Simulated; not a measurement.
**Ba3Ga2S6: Coordination and Ba-135 quadrupole coupling**

Cell: a refined structure from the COD, its atoms then relaxed with PBE in this cell.

Space group C2/c (No. 15); a = 9.0890, b = 14.4770, c = 9.0280 Å, β = 91.81°.

| site | Wyckoff | site symmetry | x | y | z |
| --- | --- | --- | --- | --- | --- |
| Ba1 | 8f | 1 | 0.4049 | 0.8617 | 0.4917 |
| Ba5 | 4e | 2 | 0.5000 | 0.5357 | 0.2500 |
| Ga | 8f | 1 | 0.8176 | 0.1624 | 0.9303 |
| S11 | 8f | 1 | 0.5631 | 0.6412 | 0.9580 |
| S15 | 8f | 1 | 0.3207 | 0.9524 | 0.1694 |
| S19 | 8f | 1 | 0.7230 | 0.8082 | 0.6686 |

One atom of each set is listed; the run and its k-mesh use a cell of 22 atoms with edges of 8.55, 8.55, 9.03 Å.

Method: Kohn–Sham DFT, PBE, plane waves and PAW, scalar-relativistic, 420 eV cutoff, Γ-centred 4×4×3 k-points, Fermi–Dirac smearing 0.02 eV.

Q(Ba-135) = 153.0 mb.

Task: Rank these Ba sites by |C_Q|, smallest first.
A. Ba5: 8 S at 3.12–3.45 Å
B. Ba1: 7 S at 3.11–3.40 Å

Result: B (25.9 MHz, η = 0.41), A (29.5 MHz, η = 0.82).

Like point charges on the first shell alone (each adding as 1/d³) would put Ba1 above Ba5: the covalent part of each bond and the atoms beyond the first shell count as well.

Without spin–orbit coupling (the program notes it for Ba) the gradients can shift by some per cent, and by up to a factor of two, as the program warns.

Time and hardware: the run behind this (22 atoms in its input) took 4.4 min of wall time on one thread of Arm Neoverse V2. Launch command: `dft run input.yaml --threads 1 --pin off --max-ram 3072MiB --backend cpu --events-out ev --progress --plain --runs-dir out`. The host was shared with other jobs. The program was a development build.
